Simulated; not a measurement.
**ScBRh3, one cell by several methods**

```
Sc B Rh
1.0
     4.07800    0.00000    0.00000
     0.00000    4.07800    0.00000
     0.00000    0.00000    4.07800
Sc B Rh
1 1 3
Direct
  0.00000 0.00000 0.00000
  0.50000 0.50000 0.50000
  0.00000 0.50000 0.50000
  0.50000 0.00000 0.50000
  0.50000 0.50000 0.00000
```

Atoms are numbered in the order listed.

The geometry is COD entry 1511312, unchecked; take it as a test cell.

Spin polarisation is left out, and whether a magnetic state lies lower isn't shown here.

All numbers are computed: DFT, PBE, PAW with the program's default frozen-core files, scalar-relativistic; DFT, PBE, all-electron PAW with datasets made for the crystal, scalar-relativistic; DFT, PBE, all-electron LAPW, scalar-relativistic.

For PAW: a Γ-centred 8×8×8 k mesh, Fermi–Dirac smearing of 0.05 eV, cutoff 420 eV, no spin polarisation. The crystal-made all-electron datasets (AE datasets) take a cutoff of 360 eV at this cell. LAPW targets a basis error of 0.5 meV/atom. The runs share mesh, smearing and spin set-up. Plane-wave (PAW) pressures include the program's estimate of the Pulay term.

Stress and pressure are positive in compression.

No spin–orbit coupling: at heavy atoms the gradients can be off by tens of per cent for that reason.

In a metal, gradients converge slowly with the k mesh: the values move by tens of per cent from one mesh to another, at times in sign, so only the comparison on one mesh counts.

Levels count from the Fermi level.

```
                             quantity     PAW  AE datasets    LAPW
                       pressure (GPa)    6.16         6.18    6.17
       highest filled level at R (eV)  -1.277       -1.281  -1.281
         lowest empty level at R (eV)   0.159        0.159   0.159
       highest filled level at Γ (eV)  -0.789       -0.792  -0.792
         lowest empty level at Γ (eV)   0.337        0.333   0.333
field gradient Vzz at Rh3 (10²¹ V/m²)   -3.47        -3.94       –
```

PAW's pressure differs from the LAPW value by about 0.01 GPa or less.

Timing: 3 timed runs behind this (inputs of 5 atoms) took 19 to 46 s of wall time each, on 2 threads (processor not recorded). The program was a development build.
